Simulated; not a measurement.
## InAg3 as a strained film

Computed with an electronic-structure code, DFT PBEsol, scalar-relativistic, plane waves, PAW. Run with 420 eV cutoff, 12×12×12 k-mesh, Gaussian smearing of 0.10 eV, no spin polarisation.

The relaxed crystal:

```xyz
4
Lattice="4.1382 0.0000 0.0000 0.0000 4.1382 0.0000 0.0000 0.0000 4.1382" Properties=species:S:1:pos:R:3 pbc="T T T"
In    0.0000    0.0000    0.0000
Ag    0.0000    2.0691    2.0691
Ag    2.0691    0.0000    2.0691
Ag    2.0691    2.0691    0.0000
```

The a-b plane is strained alike in both directions, as on a substrate, while c and the atoms relax within the symmetry that the strain leaves. Stress is positive in compression; energies are free energies at the smearing used, per atom. In a metal the modulus and the response of c depend on the k mesh and the smearing, and in simple metals such as Al they can be off by tens of per cent.

```
strain (%) c (Å)  σ in plane (GPa)  ΔE (meV/atom)
      -6.0  4.5034              8.94          47.74
      -4.0  4.3897              4.64          17.03
      -2.0  4.2689              1.79           3.68
      +0.0  4.1382              0.01           0.00
      +2.0  4.0022             -0.76           1.70
      +4.0  3.8657             -1.21           5.07
      +6.0  3.7300             -1.39          11.20
```

Q: Get the biaxial modulus twice, from the stresses and from the energies of the innermost pair.

A: From stress: M = −Δσ/Δε = (1.79 − (-0.76)) / 0.040 = 64 GPa. Two in-plane directions each store σε/2, so the energy density is Mε²: M = (mean ΔE)/(V ε²) = 2.69 meV / (17.716 Å³ × 0.020²) × 0.16022 GPa Å³/meV = 61 GPa. The two differ by 5 %: energies of a few meV carry noise.

Q: How well does Mε², with M from the stresses, predict the outermost points?

A: 25.4 meV predicted against 47.7 computed at -6.0 %; 25.4 meV predicted against 11.2 computed at +6.0 %. Compression costs more than stretching, the usual sign of bonds that stiffen as they shorten.

Q: How does c respond, and up to what thickness can a film with 1 % or 2 % misfit stay coherent on a thick substrate?

A: c answers with ε_c = −1.61 ε. In an isotropic solid that ratio is 2ν/(1 − ν), so ν = r/(2 + r) = 0.45. A film of thickness h stores Mε²h per area, 6.4 mJ/m² per nm at 1 %. The Matthews–Blakeslee balance for pure edge misfit dislocations, h = b/(8πf(1 + ν)) × (ln(h/b) + 1), with b taken as the in-plane vector a = 4.14 Å, solved by iteration, gives 3.6 nm at f = 1 % and 1.2 nm at 2 %. This is an isotropic estimate in which the moduli cancel; the real Burgers vector, glide system, anisotropy and slow kinetics can shift it by a factor of a few, mostly upward.

Cost: 7 runs of about 17 core-minutes in all, on Arm Neoverse V1 (shared hosts).